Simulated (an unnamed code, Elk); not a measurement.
Density of states of CaPd

```cif
data_structure
_symmetry_space_group_name_H-M 'P 1'
_symmetry_Int_Tables_number 1
_cell_length_a 3.5057
_cell_length_b 3.5057
_cell_length_c 3.5057
_cell_angle_alpha 90.000
_cell_angle_beta 90.000
_cell_angle_gamma 90.000
_cell_volume 43.08
loop_
_atom_site_label
_atom_site_type_symbol
_atom_site_fract_x
_atom_site_fract_y
_atom_site_fract_z
_atom_site_occupancy
Ca1 Ca 0.00000 0.00000 0.00000 1
Pd1 Pd 0.50000 0.50000 0.50000 1
```

The runs use the primitive cell with vectors (3.506, 0.000, 0.000), (0.000, 3.506, 0.000), (0.000, 0.000, 3.506) Å, to which the k mesh refers.

The cell is the one relaxed in the Materials Project (mp-213), not relaxed further here; entries there can be hypothetical.

Spin polarisation is left out, and whether a magnetic state lies lower isn't shown here.

Method: DFT, PBE, all-electron APW+lo, Dirac cores, scalar-relativistic bands in Elk 11.2.3 with local patches.

Sampling and basis: a Γ-centred 9×9×9 k mesh, Fermi–Dirac smearing of 0.0816 eV, R·Kmax = 8 on the mean sphere radius, lmax = 10, no spin polarisation; local orbitals for empty d or f shells were added to the species files; the unnamed code's LAPW agrees with Elk's plain run of this crystal in finding no gap (where the two part, Elk's levels and gaps are left out).

Q: Which of the resolved shells contributes most within 0.3 eV of the Fermi level?

A: Pd d, with 24 % of all states there; Pd s follows with 14 %.

Q: Where is the centre of the filled Pd d states between -15 eV and the top of the filled states?

A: -2.45 eV from the Fermi level.

Q: Tabulate the density of states.

A: States per eV and cell, averaged over 0.4 eV, from -5.1 to 6.6 eV, with energies (bin centres) from the Fermi level; empty bins are left out. The partial columns, the largest 4 alone, are parts inside the muffin-tin spheres by angular momentum, or the part between the spheres (interstitial), summed over atoms of an element.
```tsv
E (eV)	total	Pd d	interstitial	Ca d	Pd p
-5.0	0.07	0.00	0.04	0.00	0.00
-4.7	0.17	0.00	0.10	0.00	0.00
-4.3	0.27	0.01	0.16	0.00	0.01
-3.9	0.44	0.06	0.23	0.00	0.01
-3.5	1.69	0.80	0.58	0.03	0.02
-3.1	5.09	3.46	1.19	0.11	0.04
-2.7	6.91	5.40	1.15	0.14	0.05
-2.3	7.75	6.54	0.92	0.13	0.03
-2.0	4.48	3.72	0.54	0.06	0.04
-1.6	1.47	0.95	0.32	0.03	0.05
-1.2	0.87	0.35	0.30	0.03	0.05
-0.8	0.84	0.26	0.32	0.05	0.05
-0.4	0.70	0.18	0.27	0.07	0.04
0.0	0.59	0.14	0.23	0.06	0.04
0.4	0.54	0.13	0.23	0.05	0.05
0.7	1.11	0.15	0.53	0.18	0.16
1.1	1.46	0.17	0.71	0.25	0.21
1.5	1.25	0.16	0.58	0.24	0.17
1.9	1.25	0.17	0.54	0.30	0.16
2.3	1.67	0.19	0.69	0.56	0.15
2.7	2.34	0.25	0.90	1.00	0.12
3.1	1.15	0.10	0.41	0.57	0.05
3.4	2.11	0.12	0.73	1.13	0.09
3.8	2.02	0.10	0.65	1.12	0.09
4.2	2.11	0.11	0.63	1.20	0.11
4.6	1.74	0.12	0.49	1.01	0.07
5.0	2.65	0.21	0.62	1.68	0.05
5.4	3.10	0.23	0.65	2.10	0.03
5.8	1.00	0.07	0.25	0.57	0.02
6.1	0.80	0.02	0.18	0.51	0.03
6.5	2.08	0.03	0.43	1.42	0.10
```

Wall times with 2 atoms in the input: unnamed code, 28 s on one thread (processor not recorded). Time covers all that its run computed. Some hosts were shared with other jobs. The unnamed code was a development build.
